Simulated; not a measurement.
Input, command and steps of a relaxation.

```yaml
crystal:
  lattice:
    - [4.002712707, 0.0, 0.0]
    - [0.0, 4.002712707, 0.0]
    - [0.0, 0.0, 5.4918518148]
  atoms:
    - { symbol: Na, position: [0.0, 0.0, 0.0] }
    - { symbol: Sb, position: [0.5, 0.5, 0.5] }
    - { symbol: Se, position: [0.0, 0.0, 0.5] }
    - { symbol: Se, position: [0.5, 0.5, 0.0] }
basis:
  ecutwfc: 420
kpoints:
  mp_grid: { grid: [10, 10, 8] }
hamiltonian:
  xc: pbe
scf:
  occupations: { method: gaussian, width: 0.1 }
output:
  forces: true
  stress: true
  eigenvalues: true
relax:
  adjacent_minimum: "off"
  f_tol: 0.01
  max_steps: 30
  cell: { stress_tol: 0.1, fix: [volume] }
```

```bash
dft run input.yaml --threads 1 --pin off --max-ram 2560MiB --backend cpu --events-out ev --progress --plain --runs-dir out
```

All numbers below come from an electronic-structure code, DFT PBE, scalar-relativistic, plane waves, PAW.

The volume is held at 0.88 times that of the relaxed cell.

Of 3 frames 3 are shown, positions in Å and forces in eV/Å; the SCF threshold varies from step to step. Steps run on the plane waves of an earlier cell, with a Pulay correction in the pressure. The basis is chosen afresh for the last frame, the zero of the energies, and at times for earlier ones too; energy and pressure step there, also at an unchanged geometry.

```xyz
4
Lattice="4.0027 0.0000 0.0000 0.0000 4.0027 0.0000 0.0000 0.0000 5.4919" Properties=species:S:1:pos:R:3:forces:R:3 pbc="T T T" step=1 free_energy_over_end_meV_per_atom=0.01 pressure_GPa=8.30
Na    0.0000    0.0000    0.0000    0.0000    0.0000    0.0000
Sb    2.0014    2.0014    2.7459    0.0000    0.0000    0.0000
Se    0.0000    0.0000    2.7459    0.0000    0.0000    0.0000
Se    2.0014    2.0014    0.0000    0.0000    0.0000    0.0000
4
Lattice="3.9996 0.0000 0.0000 0.0000 3.9996 0.0000 0.0000 0.0000 5.5005" Properties=species:S:1:pos:R:3:forces:R:3 pbc="T T T" step=2 free_energy_over_end_meV_per_atom=0.00 pressure_GPa=8.29
Na    0.0000    0.0000    0.0000    0.0000    0.0000    0.0000
Sb    1.9998    1.9998    2.7503    0.0000    0.0000    0.0000
Se    0.0000    0.0000    2.7503    0.0000    0.0000    0.0000
Se    1.9998    1.9998    0.0000    0.0000    0.0000    0.0000
4
Lattice="3.9996 0.0000 0.0000 0.0000 3.9996 0.0000 0.0000 0.0000 5.5005" Properties=species:S:1:pos:R:3:forces:R:3 pbc="T T T" step=3 free_energy_over_end_meV_per_atom=0.00 pressure_GPa=8.29
Na    0.0000    0.0000    0.0000    0.0000    0.0000    0.0000
Sb    1.9998    1.9998    2.7503    0.0000    0.0000    0.0000
Se    0.0000    0.0000    2.7503    0.0000    0.0000    0.0000
Se    1.9998    1.9998    0.0000    0.0000    0.0000    0.0000
```

The run took 27 s on 1 thread of Intel(R) Xeon(R) 6975P-C (Granite Rapids), with other jobs on the host, peak memory 0.65 GiB.